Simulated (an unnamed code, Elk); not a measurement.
# Bands of Se

```yaml
crystal:
  lattice:
    - [4.35517, 0.00000, 0.00000]
    - [-2.17758, 3.77169, 0.00000]
    - [0.00000, 0.00000, 4.94945]
  atoms:
    - { symbol: Se, position: [0.21700, 0.00000, 0.16667] }
    - { symbol: Se, position: [0.00000, 0.21700, 0.83333] }
    - { symbol: Se, position: [0.78300, 0.78300, 0.50000] }
```

Atom numbers follow the list: Se1, Se2, Se3.

Conventional cell: a = 4.355 Å, b = 4.355 Å, c = 4.949 Å, α = 90.00°, β = 90.00°, γ = 120.00°. Se (atom 1) has 2 Se at 2.32 Å as nearest neighbours.

The cell comes from COD entry 9008579, which wasn't checked; take it as a given geometry.

These are results of Elk 11.2.3 with local patches, DFT, PBE, all-electron APW+lo, Dirac cores, scalar-relativistic bands, not measurements.

Numerical set-up: a Γ-centred 7×7×6 k mesh, Fermi–Dirac smearing of 0.0272 eV, R·Kmax = 8 on the mean sphere radius, lmax = 10, no spin polarisation; the unnamed code's LAPW agrees with Elk's plain run of this crystal within 0.15 eV in the gap (where the two part, Elk's levels and gaps are left out).

Points in fractions of the reciprocal vectors of this cell: Γ (0, 0, 0), M (0.5, 0, 0), K (0.333, 0.333, 0), A (0, 0, 0.5), L (0.5, 0, 0.5), H (0.333, 0.333, 0.5). The path joins them by straight lines in the order Γ–M–K–Γ–A–L–H–A–L; legs that retrace an earlier one aren't tabulated. Energies are in eV from the top of the valence band.

Question: Is there a gap, and where are the band edges?

Answer: 0.96 eV, indirect from L (0.5, 0, 0.5) to H (0.333, 0.333, 0.5).

Question: List the levels between -5 and 5 eV at the symmetry points.

Answer: 
Γ: -4.01 (×2), -3.80, -2.19 (×2), -0.42, 2.04 (×2), 2.43
M: -4.86, -3.46, -2.97, -1.97, -1.07, 2.06, 2.60, 4.31
K: -2.92 (×2), -2.68, -1.63, 3.17 (×2), 3.98
A: -3.50 (×2), -1.57 (×2), -1.23, 1.27, 1.42 (×2)
L: -4.60, -4.37, -1.87, -1.44, 0.00, 1.54, 2.81, 3.15
H: -1.19, -0.23 (×2), 0.96, 2.95 (×2)

Question: What is the character of the state at the top of the valence band on the path?

Answer: Se p 51 %, Se s 5 % inside the spheres, with 43 % between them (or in higher l).

Question: What is the character of the state at the bottom of the conduction band on the path?

Answer: Se p 38 %, Se s 11 %, Se d 2 % inside the spheres, with 48 % between them (or in higher l).

Wall-clock times with 3 atoms in the input: unnamed code, 2.7 min on one thread (processor not recorded). The times give a sense of scale. Some hosts were shared, so the times are rough. The unnamed code was a development build.
